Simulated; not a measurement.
Runs of the program on TePd. The structure is hexagonal, space group P6_3/mmc (No. 194). The conventional cell has a = 4.152 Å, b = 4.152 Å, c = 5.672 Å, α = 90.00°, β = 90.00°, γ = 120.00°. Around Te (site symmetry -6m2) lie 6 Pd at 2.79 Å. Pd (site symmetry -3m) is surrounded by 6 Te at 2.79 Å and 2 Pd at 2.84 Å.

```csv
level,U,hubbard projectors,double counting,gap on the mesh (eV),pressure (GPa)
PBEsol+U,Pd d U = 5 eV,ortho-atomic (the default),fll (the default),none,(a)
PBEsol+U,Pd d U = 1 eV,ortho-atomic (the default),fll (the default),none,-0.8
PBEsol+U,Pd d U = 2 eV,ortho-atomic (the default),fll (the default),none,-0.8
PBEsol+U,Pd d U = 4 eV,ortho-atomic (the default),fll (the default),none,-0.7
PBEsol+U,Pd d U = 8 eV,ortho-atomic (the default),fll (the default),none,0.0
PBEsol+U,Pd d U = 6 eV,ortho-atomic (the default),fll (the default),none,-0.4
PBEsol,-,-,-,none,-0.7
PBEsol+U,Pd d U = 3 eV,ortho-atomic (the default),fll (the default),none,-0.8
```

Alike in all rows: task projected density of states; potentials or basis built-in PAW; no spin polarisation; cell as given; k mesh 7 × 7 × 5; cutoff (eV) 420; smearing fermi-dirac 0.05 eV.

Q: Estimate the missing entries.

A: (a) -0.6.

Caveats: the PAW data sets come from PBE, with cores solved anew for the run's functional, which leaves a small shift of forces and pressure; U without spin polarisation on a metal has little footing (some runs); the U is typed as a test and isn't derived for this compound (some runs).

A k mesh can miss the band edges, and the runs leave out spin-orbit coupling on Pd, Te.

A gap of «none» marks a metal or a gap under the smearing width.

Cost: 8 timed runs behind this (inputs of 4 atoms) took 10 to 12 s of wall time each (median 12 s), on 2 threads of Arm Neoverse V1. Launch command: `dft run input.yaml --threads 2 --pin off --max-ram 5632MiB --backend cpu --events-out ev --progress --plain --runs-dir out`. The hosts were shared, and the program was a development build.
